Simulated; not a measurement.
Cell and atoms are relaxed with the symmetry kept. Start:

```
Mn Sn
1.0
    -3.32950    3.32950    2.72350
     3.32950   -3.32950    2.72350
     3.32950    3.32950   -2.72350
Mn Sn
2 4
Cartesian
  0.0000 0.0000 1.3618
  0.0000 0.0000 4.0853
  1.0808 4.4103 0.0000
  2.2487 1.0808 0.0000
  2.2487 -1.0808 2.7235
  1.0808 2.2487 2.7235
```

Level of theory: DFT PBE, scalar-relativistic, plane waves, PAW.

Settings: cutoff 420 eV, Γ-centred mesh 8×8×8 on the computed 6-atom cell, Gaussian smearing of 0.10 eV; collinear spin from starting moments 2.86 2.86 0 0 0 0 μB.

Question: What does it relax to?

Answer: The volume drops by 0.21 Å³/atom to 19.92 Å³/atom, and the energy falls by 2.5 meV/atom. The cell ends with a moment of 4.52 μB (only this magnetic start was tried). Final structure:
```cif
data_structure
_symmetry_space_group_name_H-M 'P 1'
_symmetry_Int_Tables_number 1
_cell_length_a 5.4223
_cell_length_b 5.4223
_cell_length_c 5.4223
_cell_angle_alpha 104.424
_cell_angle_beta 104.424
_cell_angle_gamma 120.120
_cell_volume 119.50
loop_
_atom_site_label
_atom_site_type_symbol
_atom_site_fract_x
_atom_site_fract_y
_atom_site_fract_z
_atom_site_occupancy
Mn1 Mn 0.25000 0.25000 0.00000 1
Mn2 Mn 0.75000 0.75000 0.00000 1
Sn1 Sn 0.66500 0.16500 0.83000 1
Sn2 Sn 0.16500 0.33500 0.50000 1
Sn3 Sn 0.33500 0.83500 0.17000 1
Sn4 Sn 0.83500 0.66500 0.50000 1
```

Only parallel moments were tried here.

Cost: 1 run of about 3.5 core-minutes, on Intel Xeon Platinum 8488C (Sapphire Rapids) (shared hosts).